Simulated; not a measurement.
Set up this calculation, as the native input.

* Task: band structure
* Functional: LDA
* Potentials or basis: built-in PAW
* Cutoff: 420 eV (not typed: the program's choice for these potentials)
* k mesh: 8 × 8 × 8
* Occupations: fermi-dirac, width 0.05 eV
* Spin: collinear spin, ferromagnetic start
* Starting moments: [0.0, 4.0] μB
* Path: [["G", "X", "M", "G", "R", "X"], ["M", "R"]]
* Points for each segment of the path: 14

MnAu:

```
Au Mn
1.0
     3.20776    0.00000    0.00000
     0.00000    3.20776    0.00000
     0.00000    0.00000    3.20776
Au Mn
1 1
Direct
  0.00000 0.00000 0.00000
  0.50000 0.50000 0.50000
```

The cell comes from a database or a generator and needn't be the stable form of this composition.

The input as run:

input.yaml

```yaml
crystal:
  lattice:
    - [3.20775807, 0.0, 0.0]
    - [0.0, 3.20775807, 0.0]
    - [0.0, 0.0, 3.20775807]
  atoms:
    - { symbol: Au, position: [0.0, 0.0, 0.0] }
    - { symbol: Mn, position: [0.5, 0.5, 0.5], spin: 4.0 }
hamiltonian:
  xc: lda
  pseudopotentials: { kind: paw }
magnetization:
  spin_polarized: true
kpoints:
  mp_grid: { grid: [8, 8, 8] }
  band_path:
    path:
      - [[0.0, 0.0, 0.0], [0.0, 0.5, 0.0], [0.5, 0.5, 0.0], [0.0, 0.0, 0.0], [0.5, 0.5, 0.5], [0.0, 0.5, 0.0]]
      - [[0.5, 0.5, 0.0], [0.5, 0.5, 0.5]]
    npoints: 14
scf:
  occupations: { method: fermi_dirac, width: 0.05 }
  n_extra_bands: 6
output:
  forces: true
  stress: true
  eigenvalues: true
  fatbands: true
  write_density: true
  write_potential: true
  elf: true
  volumetric_format: npy
```

Potentials or basis: built-in PAW.

The run is started by

```sh
$ dft run input.yaml --threads 2 --pin off --max-ram 5632MiB --backend cpu --events-out ev --progress --plain --runs-dir out
```

It gave:

```
Pressure               : -11.7 GPa
Band gap on the k mesh : none (metal or under the smearing width)
Net moment             : 3.96 μB per cell
Absolute moment        : 4.08 μB per cell
Site moments           : Au +0.08; Mn +3.78 μB
```

Caveat: spin-orbit coupling is left out, which moves the levels of the heavy elements; the PAW data sets come from PBE, with cores solved anew for the run's functional, which leaves a small shift of forces and pressure.

Run time: 4.9 s on 2 threads of Intel(R) Xeon(R) Processor @ 2.70GHz, with other jobs on the host, peak memory 0.37 GiB.
